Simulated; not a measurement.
# Deforming LiBi

```yaml
crystal:
  lattice:
    - [3.32059, 0.00000, 0.00000]
    - [0.00000, 3.32059, 0.00000]
    - [0.00000, 0.00000, 4.31979]
  atoms:
    - { symbol: Li, position: [0.50000, 0.50000, 0.50000] }
    - { symbol: Bi, position: [0.00000, 0.00000, 0.00000] }
```

Atom numbers follow the list: Li1, Bi2.

Conventional cell: a = 3.321 Å, b = 3.321 Å, c = 4.320 Å, α = 90.00°, β = 90.00°, γ = 90.00°. Li (atom 1) is surrounded by 8 Bi at 3.19 Å and 4 Li at 3.32 Å. Bi (atom 2) is surrounded by 8 Li at 3.19 Å and 4 Bi at 3.32 Å.

The cell is the one relaxed in the Materials Project (mp-22902), not relaxed further here; entries there can be hypothetical.

No spin–orbit coupling, which matters for the heavy atoms here.

All numbers below come from an electronic-structure code, DFT, r2SCAN, all-electron LAPW, scalar-relativistic.

Settings: a Γ-centred 10×10×8 k mesh, Fermi–Dirac smearing of 0.03 eV, basis error target 0.5 meV/atom, no spin polarisation.

The unchanged cell is at 0.22 GPa.

In a metal, stresses and small energies carry noise from the k mesh.

x, y and z are the Cartesian axes of the cell as listed; fractional coordinates follow a strain, and an engineering shear is twice the off-diagonal strain component.

(1) With this change (equal xy, yz and zx engineering shear strains of +1 %), what becomes of the energy and stress?

(2) With this change (xy engineering shear strain of -1 %), what becomes of the energy and stress?

With atom 2 (Bi) moved by (0.0462, 0.0462, 0.0462) Å: energy change +1 meV/atom; stress change (xx, yy, zz, yz, xz, xy) 0.02, 0.02, 0.05, 0.03, 0.03, 0.02 GPa, compression positive; change of the force on Bi2 (-0.029, -0.029, -0.066) eV/Å.

(3) What force constant does this one finite step give for Bi2 along its displacement (all its periodic images move with it)?

Results:

(1) Energy change under 1 meV/atom; stress change (xx, yy, zz, yz, xz, xy) 0.01, 0.01, 0.01, -0.06, -0.06, 0.00 GPa, compression positive.

(2) Energy change under 1 meV/atom; stress change (xx, yy, zz, yz, xz, xy) 0.00, 0.00, 0.00, 0.00, 0.00, 0.00 GPa, compression positive.

(3) k = −ΔF·u/|u|² = 0.89 eV/Å², so the force pulls the atom back.

Time and hardware: 4 timed runs behind this (inputs of 2 atoms) needed 27 to 59 s of wall time each, on one thread (processor not recorded). The program was a development build.
